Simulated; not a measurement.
# CsPb2Cl5: relaxation and properties, part 3 of 4

The task, for CsPb2Cl5: find the equilibrium cell and compute bands, density of states and charges.

DFT PBE, scalar-relativistic, plane waves, PAW.

## 4. Relaxation repeated from the new cell

File input.yaml:

```yaml
crystal:
  lattice:
    - [-4.1145423203, 4.1145423203, 7.748696195]
    - [4.1145423203, -4.1145423203, 7.748696195]
    - [4.1145423203, 4.1145423203, -7.748696195]
  atoms:
    - { symbol: Cs, position: [0.25, 0.25, 0.0] }
    - { symbol: Cs, position: [0.75, 0.75, 0.0] }
    - { symbol: Pb, position: [0.3309222149, 0.1690777851, 0.5] }
    - { symbol: Pb, position: [0.1690777851, 0.6690777851, 0.8381555702] }
    - { symbol: Pb, position: [0.6690777851, 0.8309222149, 0.5] }
    - { symbol: Pb, position: [0.8309222149, 0.3309222149, 0.1618444298] }
    - { symbol: Cl, position: [0.2751441317, 0.466303194, 0.5] }
    - { symbol: Cl, position: [0.466303194, 0.966303194, 0.1911590624] }
    - { symbol: Cl, position: [0.966303194, 0.7751441317, 0.5] }
    - { symbol: Cl, position: [0.7751441317, 0.2751441317, 0.8088409376] }
    - { symbol: Cl, position: [0.2248558683, 0.7248558683, 0.1911590624] }
    - { symbol: Cl, position: [0.033696806, 0.2248558683, 0.5] }
    - { symbol: Cl, position: [0.533696806, 0.033696806, 0.8088409376] }
    - { symbol: Cl, position: [0.7248558683, 0.533696806, 0.5] }
    - { symbol: Cl, position: [0.0, 0.0, 0.0] }
    - { symbol: Cl, position: [0.5, 0.5, 0.0] }
basis:
  ecutwfc: 420
kpoints:
  mp_grid: { grid: [4, 4, 4] }
hamiltonian:
  xc: pbe
scf:
  occupations: { method: gaussian, width: 0.02 }
output:
  forces: true
  stress: true
  eigenvalues: true
relax:
  adjacent_minimum: "off"
  f_tol: 0.005
  max_steps: 80
  cell: { stress_tol: 0.05 }
```

Command:

```sh
> dft run input.yaml --threads 8 --pin off --max-ram 22528MiB --backend cpu --events-out ev --progress --plain --runs-dir out
```

The program printed:

```text
Warning: RAYON_NUM_THREADS=8 ignored (pool sized by the plan → 8); use --threads N
Engine: dft, x86_64-unknown-linux-gnu
Pseudopotentials: kind: paw
Pseudopotential: Cs, paw, valence charge 9, recommended cutoff 420 eV (normal), Cs.paw
Pseudopotential: Pb, paw, valence charge 14, recommended cutoff 420 eV (normal), Pb.paw
Pseudopotential: Cl, paw, valence charge 7, recommended cutoff 420 eV (normal), Cl.paw
Functional definition: PBE
  parameter kappa = 0.804
  parameter beta = 0.06672455060314922
  exchange = pbe_x(kappa = kappa, mu = beta*pi^2/3)
  correlation = pbe_c(beta = beta)
Crystal: 16 atoms, lattice volume = 524.725 Å³
Basis set: ecut = 420 eV, 10293 PW (Γ), exchange–correlation on 144×144×144 points (8 copies of the dense FFT grid, shifted against one another)
Bands: 88, of which v1, the nominal top of the filled ones, is band 72 counted from 1 (71 counted from 0)
Symmetry: 16 space group operations
Space group: I4/mcm (ITA 140), of the structure as read, at distance tolerance 8.1e-5 Å
k-points: 13 of 64
Non-local potential: Cs, projectors of the file, l = 0: 3, l = 1: 2, l = 2: 2, l = 3: 2
Non-local potential: Pb, projectors of the file, l = 0: 2, l = 1: 2, l = 2: 2, l = 3: 2
Non-local potential: Cl, projectors of the file, l = 0: 2, l = 1: 2, l = 2: 2
PAW form: soft (Blöchl's): semilocal exchange-correlation on the pseudo side does not see the compensation charge
PAW one-centre angular grid: Cs, 194 points (default); XC on 64 Gauss nodes
PAW one-centre angular grid: Pb, 590 points (default); XC on 64 Gauss nodes
PAW one-centre angular grid: Cl, 110 points (default); XC on 64 Gauss nodes
Initial density: superposition of atomic densities (neutral atoms: chi_scale 0, normalization atom), corrected by the library's trained network
Initial wavefunctions: pseudopotential atomic-orbital guess
Functional: x = pbe(κ = 0.804, μ = 0.2195149727645171), c = pbe(β = 0.06672455060314922)
SCF iter   1: F=—  HF=-69784.631597 eV  |F-HF|=—  |Δ(HF+E_count)|=         —  Δρ=7.80e-4  dr2=5.47e-3  ethr=1.77e-3  ⟨swp⟩=8.1  Hψ=5345  notcnv=0  defer=8
preconditioner: auto → Resta (q_TF=auto, 2.199 Å⁻¹)  ε∞=3.1  [insulator: Δε(μ)=3.863 eV  Ē_g=13.495 eV  σ=0.020 eV  W_gap=1.00  n_scr=96 (ndim 8)  ℏωp=19.5 eV  f_vac=0.106  D(μ)=0.00/eV (n_scr^D=0)  ε∞_Penn≈3.1]
SCF iter   2: F=—  HF=-69784.627923 eV  |F-HF|=—  |Δ(HF+E_count)|=   3.67e-3  Δρ=4.08e-4  dr2=1.37e-3  ethr=3.80e-6  ⟨swp⟩=2.1  Hψ=2306  notcnv=0  defer=80
SCF iter   3: F=—  HF=-69784.628160 eV  |F-HF|=—  |Δ(HF+E_count)|=   2.37e-4  Δρ=1.53e-4  dr2=1.82e-4  ethr=9.50e-7  ⟨swp⟩=2.0  Hψ=1932  notcnv=0  defer=80
SCF iter   4: F=—  HF=-69784.628189 eV  |F-HF|=—  |Δ(HF+E_count)|=   2.91e-5  Δρ=5.41e-5  dr2=3.01e-5  ethr=1.27e-7  ⟨swp⟩=2.5  Hψ=1868  notcnv=0  defer=80
SCF iter   5: F=—  HF=-69784.627916 eV  |F-HF|=—  |Δ(HF+E_count)|=   2.73e-4  Δρ=1.55e-5  dr2=2.07e-6  ethr=2.09e-8  ⟨swp⟩=2.2  Hψ=1597  notcnv=0  defer=80
SCF iter   6: F=—  HF=-69784.627917 eV  |F-HF|=—  |Δ(HF+E_count)|=   7.04e-7  Δρ=4.31e-6  dr2=1.23e-7  ethr=1.44e-9  ⟨swp⟩=2.0  Hψ=1954  notcnv=0  defer=80
SCF iter   7: F=-69784.627917 eV  HF=-69784.627917 eV  |F-HF|=2.01e-9  |Δ(HF+E_count)|=   4.60e-8  Δρ=1.12e-6  dr2=8.91e-9  ethr=6.94e-11  ⟨swp⟩=12.2  Hψ=6198  notcnv=0
SCF 1 converged in 7 iterations: F = -69784.627917 eV  dr2 = 8.91e-9
relax step   1: F+E_penalty+E_count = -69784.62791666 eV  Δ(F+E_penalty+E_count) = +0.000e0 eV  max|allowed force component| = 4.089e-4 eV/Å  Δτ_max = 0.0000 Å  P = +0.001 GPa  Ω = 524.725 Å³  (7 SCF iters, dr2 threshold 1.00e-7 eV, accepted)
Initial density: handed on by an earlier stage of this run
Initial wavefunctions: pseudopotential atomic-orbital guess (no wavefunctions were taken with the density)
iter 1 solved again at ethr=2.01e-7 eV; its pass at ethr=3.10e-3 eV (dr2=2.89e-4 eV) is discarded
SCF iter   1: F=—  HF=-69784.628197 eV  |F-HF|=—  |Δ(HF+E_count)|=         —  Δρ=1.25e-6  dr2=9.38e-9  ethr=2.01e-7  ⟨swp⟩=5.0  Hψ=8822  notcnv=0
eigensolver tolerance schedule: the retry pair's looser diagonalisation over-reported the residual by 30838.16 of it (diagonalisation noise at an unbounded share of the residual, at the tolerance the schedule requests for it); recorded, not acted on — ethr = c·dr2/N_el stays at c = 1.0e-1
preconditioner: auto → Resta (q_TF=auto, 2.199 Å⁻¹)  ε∞=3.1  [insulator: Δε(μ)=3.844 eV  Ē_g=13.494 eV  σ=0.020 eV  W_gap=1.00  n_scr=96 (ndim 8)  ℏωp=19.5 eV  f_vac=0.106  D(μ)=0.00/eV (n_scr^D=0)  ε∞_Penn≈3.1]
SCF iter   2: F=—  HF=-69784.627917 eV  |F-HF|=—  |Δ(HF+E_count)|=   2.81e-4  Δρ=5.22e-7  dr2=2.71e-9  ethr=6.51e-12  ⟨swp⟩=4.0  Hψ=3195  notcnv=0
SCF iter   3: F=—  HF=-69784.627917 eV  |F-HF|=—  |Δ(HF+E_count)|=   2.23e-9  Δρ=2.39e-7  dr2=7.19e-10  ethr=1.88e-12  ⟨swp⟩=2.0  Hψ=1505  notcnv=0
SCF iter   4: F=-69784.627917 eV  HF=-69784.627917 eV  |F-HF|=1.02e-10  |Δ(HF+E_count)|=  7.86e-10  Δρ=8.08e-8  dr2=9.53e-11  ethr=1.00e-12  ⟨swp⟩=5.9  Hψ=5290  notcnv=0
SCF 2 converged in 4 iterations: F = -69784.627917 eV  dr2 = 9.53e-11
relax step   2: F+E_penalty+E_count = -69784.62791666 eV  Δ(F+E_penalty+E_count) = -3.201e-9 eV  max|allowed force component| = 4.091e-4 eV/Å  Δτ_max = 0.0000 Å  P = +0.001 GPa  Ω = 524.725 Å³  stress off target by 3.32e-3 GPa  SCF on the basis re-selected at this cell (its energy is not comparable with the rows above)  (4 SCF iters)
basis re-selected at this cell: Δ(F+E_penalty+E_count) = -3.201e-9 eV, ΔP = -0.000 GPa vs the last step (what re-selecting the basis moved, of the pressure what is left beyond the Pulay correction that the steps carried, after the strain that the cell walked since its last selection, with what the two solves' SCF thresholds leave and, on support functions, any second-order correction that the steps lacked; it is no measure of the basis error at this ecutwfc). This SCF's stress stands 3.32e-3 GPa from its target on what of the cell is left free (relax.cell.stress_tol is 5.00e-2 GPa) and its largest allowed force component is 4.09e-4 eV/Å (relax.f_tol is 5.00e-3 eV/Å): within both
SCF converged after 4 iterations
Free energy (F): -69784.627917 eV
Harris-Foulkes:  -69784.627917 eV  (|F-HF|=1.02e-10)
Internal energy: -69784.627917 eV  (E = F + TS)
E sigma→0 (E₀):  -69784.627917 eV
Fermi energy:    4.571503 eV
--- Per-component energies (eV) ---
  E_band       = -761.142181
  E_kinetic    = 3035.523273
  E_local      = -9930.240019  (includes V_loc(G=0)·N_el)
  E_nonlocal   = 1745.128284
  E_hartree    = 3858.880746
  E_xc         = -2305.067514
  E_vxc        = -2003.975929  (∫ρ·V_xc dr)
  E_paw        = -58334.824322  (= ΣΔE_a)
  E_vpaw       = -1325.340069  (= ΣTr[D̂ρ^β])
  E_aug_tail   = 0.001085  (compensation charges beyond the density's cutoff)
  E_ewald      = -7854.029451
  E_smearing   = -0.000000  (= −TS)
  E_closure    = 0.000000  (closes the sum)
  Σ components = -69784.627917   (vs F -69784.627917, Δ=0.00e0)
--- Forces (eV/Å), atoms counted from 1 ---
  atom   1  Cs    -0.00000000     0.00000000     0.00000000
  atom   2  Cs    -0.00000000     0.00000000     0.00000000
  atom   3  Pb     0.00011529    -0.00011529    -0.00000000
  atom   4  Pb     0.00011529     0.00011529    -0.00000000
  atom   5  Pb    -0.00011529     0.00011529    -0.00000000
  atom   6  Pb    -0.00011529    -0.00011529    -0.00000000
  atom   7  Cl    -0.00039310     0.00039310     0.00040912
  atom   8  Cl    -0.00039310    -0.00039310     0.00040912
  atom   9  Cl     0.00039310    -0.00039310     0.00040912
  atom  10  Cl     0.00039310     0.00039310     0.00040912
  atom  11  Cl    -0.00039310    -0.00039310    -0.00040912
  atom  12  Cl    -0.00039310     0.00039310    -0.00040912
  atom  13  Cl     0.00039310     0.00039310    -0.00040912
  atom  14  Cl     0.00039310    -0.00039310    -0.00040912
  atom  15  Cl     0.00000000    -0.00000000     0.00000000
  atom  16  Cl     0.00000000     0.00000000     0.00000000
  max |Σ_I F_I| component: 4.01e-18 eV/Å
--- Stress (GPa, compression-positive) ---
        0.000061      -0.000000       0.000000
       -0.000000       0.000061       0.000000
        0.000000       0.000000       0.003325
  P = ⅓ Tr σ = 0.0011 GPa (0.011 kbar)
--- Band table (eV; the first three rows and the last of 13) ---
  k-point 0: bands = ["-16.5039", "-16.5002", "-12.7460", "-12.7411", "-12.6948", "-12.6948", "-12.6899", "-12.6830", "-12.6830", "-12.6589", "-12.6589", "-12.6573", "-12.6521", "-12.6447", "-12.6444", "-12.6401", "-12.6393", "-12.6393", "-12.6385", "-12.6250", "-12.5996", "-12.5996", "-10.8828", "-10.5260", "-10.3096", "-10.2676", "-10.2676", "-10.2613", "-10.1261", "-10.0495", "-10.0495", "-10.0276", "-3.8890", "-3.8226", "-3.8226", "-3.4408", "-3.3652", "-3.3461", "-3.3445", "-3.3445", "-3.3034", "-3.3034", "-0.1596", "-0.1596", "0.2618", "0.2784", "0.5821", "0.6998", "0.9637", "0.9875", "0.9875", "1.1782", "1.5439", "1.5439", "1.5684", "1.6267", "1.6267", "1.6767", "1.7888", "1.7888", "1.8065", "1.8544", "1.9167", "1.9167", "1.9314", "1.9777", "1.9777", "1.9795", "2.1883", "2.2721", "2.4307", "2.4307", "6.5126", "6.7187", "6.8591", "7.0055", "7.0825", "7.6469", "7.6469", "8.1475", "8.2550", "8.2550", "8.7712", "8.7712", "9.1723", "9.6094", "9.8238", "10.2228"]
  k-point 1: bands = ["-16.5030", "-16.5011", "-12.7380", "-12.7320", "-12.7111", "-12.6994", "-12.6956", "-12.6939", "-12.6852", "-12.6646", "-12.6536", "-12.6512", "-12.6496", "-12.6434", "-12.6431", "-12.6393", "-12.6378", "-12.6350", "-12.6281", "-12.6269", "-12.6021", "-12.5989", "-10.8081", "-10.6252", "-10.3779", "-10.3109", "-10.2110", "-10.1589", "-10.1191", "-10.1132", "-10.0451", "-10.0062", "-3.9243", "-3.8754", "-3.6373", "-3.5050", "-3.3681", "-3.3516", "-3.3443", "-3.3377", "-3.3120", "-3.2777", "-0.1145", "0.0844", "0.3746", "0.3843", "0.4811", "0.6035", "0.7087", "0.7413", "1.0834", "1.1679", "1.2015", "1.2885", "1.5722", "1.5964", "1.6225", "1.6908", "1.7328", "1.7932", "1.8042", "1.8486", "1.9230", "1.9723", "1.9767", "2.0205", "2.0752", "2.1492", "2.2124", "2.3395", "2.4231", "2.5897", "6.5575", "6.8890", "6.9890", "7.2513", "7.4795", "7.4851", "7.5753", "7.7180", "8.0286", "8.2841", "8.4171", "8.6464", "9.6994", "9.7189", "10.0326", "10.2975"]
  k-point 2: bands = ["-16.5021", "-16.5019", "-12.7312", "-12.7311", "-12.7033", "-12.7031", "-12.6958", "-12.6957", "-12.6931", "-12.6930", "-12.6458", "-12.6458", "-12.6414", "-12.6414", "-12.6411", "-12.6411", "-12.6323", "-12.6323", "-12.6322", "-12.6322", "-12.5979", "-12.5979", "-10.6900", "-10.6856", "-10.4392", "-10.4193", "-10.1601", "-10.1376", "-10.0905", "-10.0848", "-10.0407", "-10.0367", "-3.9783", "-3.9725", "-3.4025", "-3.3803", "-3.3799", "-3.3481", "-3.3439", "-3.3420", "-3.3408", "-3.3198", "-0.1118", "-0.0662", "0.2019", "0.2682", "0.5700", "0.6635", "0.6925", "0.7307", "0.8228", "1.0340", "1.4514", "1.5023", "1.5863", "1.6158", "1.6304", "1.6773", "1.6860", "1.7474", "1.7525", "1.7688", "1.8155", "1.9499", "2.0871", "2.0938", "2.1275", "2.1664", "2.4318", "2.4371", "2.4667", "2.5141", "6.4935", "6.5183", "7.0964", "7.1765", "7.3172", "7.3766", "7.7671", "7.8272", "8.2490", "8.4017", "8.5054", "8.5316", "9.6322", "9.9674", "10.0581", "10.2534"]
  k-point 12: bands = ["-16.5037", "-16.5004", "-12.7459", "-12.7410", "-12.6946", "-12.6946", "-12.6898", "-12.6831", "-12.6831", "-12.6589", "-12.6589", "-12.6573", "-12.6522", "-12.6447", "-12.6444", "-12.6401", "-12.6393", "-12.6393", "-12.6384", "-12.6250", "-12.5996", "-12.5996", "-10.8855", "-10.5231", "-10.3121", "-10.2815", "-10.2815", "-10.2711", "-10.1166", "-10.0341", "-10.0341", "-10.0248", "-3.8912", "-3.7894", "-3.7894", "-3.4822", "-3.4108", "-3.3515", "-3.3515", "-3.3421", "-3.3421", "-3.2497", "-0.1765", "-0.1765", "0.2532", "0.2842", "0.6359", "0.8165", "0.9823", "0.9875", "0.9944", "0.9944", "1.4063", "1.4969", "1.4969", "1.6233", "1.6233", "1.7048", "1.7469", "1.8209", "1.8247", "1.8495", "1.8495", "1.8711", "1.8711", "2.0614", "2.0614", "2.1938", "2.3026", "2.3203", "2.4385", "2.4385", "6.4943", "6.5326", "6.6303", "6.9615", "7.1865", "7.6818", "7.6818", "8.1721", "8.2378", "8.2378", "8.7085", "8.7085", "9.6975", "10.0529", "10.0799", "10.2835"]
--- Relaxed structure (1 steps of the walk, 1 accepted, 1 SCFs on fresh bases) ---
  F+E_penalty+E_count = -69784.62791666 eV   max|allowed force component| = 4.091e-4 eV/Å   (the final SCF, on the basis selected at the relaxed cell)
  cell:  # Å, volume = 524.7249 Å³
    - [-4.1145423203, 4.1145423203, 7.748696195]
    - [4.1145423203, -4.1145423203, 7.748696195]
    - [4.1145423203, 4.1145423203, -7.748696195]
  atoms:
    - { symbol: Cs, position: [0.25, 0.25, 0.0] }
    - { symbol: Cs, position: [0.75, 0.75, 0.0] }
    - { symbol: Pb, position: [0.33092221490000007, 0.16907778510000004, 0.5] }
    - { symbol: Pb, position: [0.16907778510000002, 0.6690777851000002, 0.8381555702] }
    - { symbol: Pb, position: [0.6690777851000002, 0.8309222149000001, 0.5] }
    - { symbol: Pb, position: [0.8309222149000002, 0.33092221490000007, 0.1618444298] }
    - { symbol: Cl, position: [0.27514413167499996, 0.466303194025, 0.5] }
    - { symbol: Cl, position: [0.466303194025, 0.966303194025, 0.19115906235] }
    - { symbol: Cl, position: [0.966303194025, 0.7751441316749998, 0.5] }
    - { symbol: Cl, position: [0.775144131675, 0.27514413167499996, 0.8088409376500001] }
    - { symbol: Cl, position: [0.224855868325, 0.724855868325, 0.19115906235] }
    - { symbol: Cl, position: [0.03369680597500005, 0.22485586832500004, 0.5] }
    - { symbol: Cl, position: [0.533696805975, 0.03369680597500005, 0.8088409376500001] }
    - { symbol: Cl, position: [0.7248558683250002, 0.533696805975, 0.5] }
    - { symbol: Cl, position: [0.0, 0.0, 0.0] }
    - { symbol: Cl, position: [0.5, 0.5, 0.0] }
```

It took 30 s on 8 threads of Intel Xeon at 2.50GHz (Skylake/Cascade Lake), shared host; peak memory 2.6 GiB.

The steps of the relaxation:

| step | energy from step 1 (eV/cell) | largest force component (eV/Å) | pressure (GPa) | volume (Å³) |
| --- | --- | --- | --- | --- |
| 1 | 0.0000 | 0.0004 | 0.00 | 524.72 |
| 2 | 0.0000 | 0.0004 | 0.00 | 524.72 |

Step 1 is the start. Step 2 repeats the geometry before it on a plane-wave basis chosen anew for that cell, so its energy need not be comparable with the rows above.

Lengths and angles in the start's conventional setting:

|  | before | after | change |
| --- | --- | --- | --- |
| a (Å) | 8.229 | 8.229 | 0.0 % |
| b (Å) | 8.229 | 8.229 | 0.0 % |
| c (Å) | 15.497 | 15.497 | 0.0 % |
| volume (Å³/atom) | 32.80 | 32.80 | 0.0 % |
| shortest distance (Å) | 2.778 | 2.778 | 0.0 % |
| space group (0.01 Å) | I4/mcm | I4/mcm | same |

Forces and stress were held to the start's 16 operations: a distortion of lower symmetry was not tested.

[end of part 3 of 4]
